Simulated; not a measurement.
Runs of the program on GaAs. The structure is hexagonal, space group P6_3mc (No. 186). The conventional cell has a = 3.994 Å, b = 3.994 Å, c = 6.586 Å, α = 90.00°, β = 90.00°, γ = 120.00°. As (site symmetry 3m) has 4 Ga at 2.45 to 2.46 Å as nearest neighbours. Ga (site symmetry 3m) is surrounded by 4 As at 2.45 to 2.46 Å. Measurements of this composition are mostly on another form, of space group No. 216.

```tsv
potentials or basis	spin	k mesh	cutoff (eV)	basis error allowed	gap on the mesh (eV)	pressure (GPa)	largest force (eV/Å)
all-electron LAPW, scalar-relativistic	off	8 × 8 × 4	291	0.002 eV/atom	0.40	-0.3	0.01
all-electron LAPW, relativistic spinors	SOC, no magnetisation	6 × 6 × 3	291	0.002 eV/atom	0.29	-0.3	0.01
all-electron LAPW, non-relativistic	off	8 × 8 × 4	290	0.002 eV/atom	(a)	0.4	0.01
all-electron LAPW, inner shells corrected to Dirac's equation	off	8 × 8 × 4	291	0.002 eV/atom	0.40	-0.3	0.01
all-electron PAW datasets made for the crystal	off	8 × 8 × 4	220	-	0.40	-0.3	0.01
all-electron LAPW, scalar-relativistic	off	6 × 6 × 3	291	0.002 eV/atom	0.40	-0.3	0.01
```

Alike in all rows: task band structure; level PBEsol; cell as given; smearing fermi-dirac 0.05 eV.

**Question.** Estimate the missing entries.

**Answer.** (a) 0.95.

Caveats: relativity is left out, which matters for the heavier elements (some runs).

A k mesh can miss the band edges, and rows without SOC leave out spin-orbit coupling on As, Ga.

The runs don't all hold the same shells in valence.

Wall time of the runs with 4 atoms in the input: PBEsol band structure with spin-orbit coupling, 69 s; PBEsol band structure (5 runs), 13 to 88 s each. They ran on 2 threads of Intel Xeon 6975P-C (Granite Rapids) or Intel Xeon at 2.5 GHz (Skylake/Cascade Lake). The times give a sense of scale, and aren't a controlled comparison. The hosts were shared, so the times are rough. The program was a development build.
